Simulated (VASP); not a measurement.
The system is CoGe.

```
Co Ge
1.0
     4.57947    0.00000    0.00000
     0.00000    4.57947    0.00000
     0.00000    0.00000    4.57947
Co Ge
4 4
Cartesian
  0.6266 0.6266 0.6266
  1.6631 3.9529 2.9163
  2.9163 1.6631 3.9529
  3.9529 2.9163 1.6631
  3.8459 3.8459 3.8459
  3.0233 0.7336 1.5561
  1.5561 3.0233 0.7336
  0.7336 1.5561 3.0233
```

The cell is a database's computed one.

```yaml
Program: VASP 6.6.1
Task: relaxation of cell and atoms
Functional: PBE
Potentials_or_basis: VASP PAW PBE potentials, release 64 (Co, Ge_d)
Cutoff: 600 eV
k_mesh: 8 × 8 × 8
Occupations: methfessel-paxton, width 0.1 eV
Spin: no spin polarisation
```

At the start: pressure 6.9 GPa; volume 12.00 Å³/atom.

Task: How do energy, volume and symmetry change on relaxing?

Result: Over 9 steps the energy falls by 9.2 meV/atom and the volume is 12.46 Å³/atom (+3.8 %); space group P2_13 (No. 198, to 0.05 Å).

Step by step:
| step | energy change (eV) | largest force (eV/Å) | pressure (GPa) | volume (Å³) |
| --- | --- | --- | --- | --- |
| 1 | 0.0000 | 0.1107 | 6.93 | 96.04 |
| 2 | 0.0079 | 0.1594 | -6.28 | 103.44 |
| 3 | -0.0730 | 0.0310 | -0.01 | 99.53 |
| 4 | -0.0730 | 0.0284 | 0.10 | 99.46 |
| 5 | -0.0733 | 0.0251 | 0.09 | 99.49 |
| 6 | -0.0736 | 0.0173 | 0.13 | 99.56 |
| 7 | -0.0736 | 0.0128 | -0.22 | 99.78 |
| 8 | -0.0736 | 0.0135 | -0.13 | 99.65 |
| 9 | -0.0737 | 0.0055 | -0.07 | 99.66 |

Final structure:
```
Co Ge
1.0
     4.63635    0.00000    0.00000
     0.00000    4.63635    0.00000
     0.00000    0.00000    4.63635
Co Ge
4 4
Cartesian
  0.6316 0.6316 0.6316
  1.6866 4.0048 2.9498
  2.9498 1.6866 4.0048
  4.0048 2.9498 1.6866
  3.8922 3.8922 3.8922
  3.0623 0.7441 1.5740
  1.5740 3.0623 0.7441
  0.7441 1.5740 3.0623
```

The PBE cell relaxation behind this (8 atoms in its input) needed 8.1 min (wall time) on 4 MPI ranks of Intel Xeon Platinum 8488C (Sapphire Rapids). The command was `mpirun -np 4 vasp_std > vasp.out`. The host was shared with other jobs, which can slow a run.
